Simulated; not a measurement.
## Ga$_{2}$Cu: course of a relaxation

Theory: DFT PBEsol, scalar-relativistic, plane waves, PAW. Run with 420 eV cutoff, 16×16×8 k-mesh, Gaussian smearing of 0.10 eV, no spin polarisation.

What was changed: shear of c along a, cell held, atoms relaxed: +3.0 %.

Input:

```yaml
crystal:
  lattice:
    - [2.8040580216, 0.0, 0.0]
    - [0.0, 2.8040580216, 0.0]
    - [0.1722769689, 0.0, 5.7425656288]
  atoms:
    - { symbol: Ga, position: [0.4903552806, 0.5, 0.2832780644] }
    - { symbol: Ga, position: [0.5096447194, 0.5, 0.7167219356] }
    - { symbol: Cu, position: [0.0, 0.0, 0.0] }
basis:
  ecutwfc: 420
kpoints:
  mp_grid: { grid: [16, 16, 8] }
hamiltonian:
  xc: pbesol
scf:
  occupations: { method: gaussian, width: 0.1 }
output:
  forces: true
  stress: true
  eigenvalues: true
relax:
  adjacent_minimum: "off"
  f_tol: 0.008
  max_steps: 40
```

F is the free energy.

Steps:

```
step F − F(1) (eV) largest force component (eV/Å)
   1         0.0000                           0.037
   2        -0.0003                           0.030
   3        -0.0010                           0.014
   4        -0.0010                           0.000
```

Relaxed structure:

```cif
data_structure
_symmetry_space_group_name_H-M 'P 1'
_symmetry_Int_Tables_number 1
_cell_length_a 2.8041
_cell_length_b 2.8041
_cell_length_c 5.7451
_cell_angle_alpha 90.000
_cell_angle_beta 88.282
_cell_angle_gamma 90.000
_cell_volume 45.15
loop_
_atom_site_label
_atom_site_type_symbol
_atom_site_fract_x
_atom_site_fract_y
_atom_site_fract_z
_atom_site_occupancy
Ga1 Ga 0.48048 0.50000 0.28369 1
Ga2 Ga 0.51952 0.50000 0.71631 1
Cu1 Cu 0.00000 0.00000 0.00000 1
```

The structure is monoclinic, space group P2/m (No. 10). Conventional cell: a = 2.804 Å, b = 2.804 Å, c = 5.745 Å, α = 90.00°, β = 91.72°, γ = 90.00°. Around Ga (site symmetry m) lie 5 Ga at 2.49 to 2.80 Å and 4 Cu at 2.56 to 2.57 Å. Around Cu (site symmetry 2/m) lie 8 Ga at 2.56 to 2.57 Å and 4 Cu at 2.80 Å.

The run converged. The run took roughly 120 core-seconds.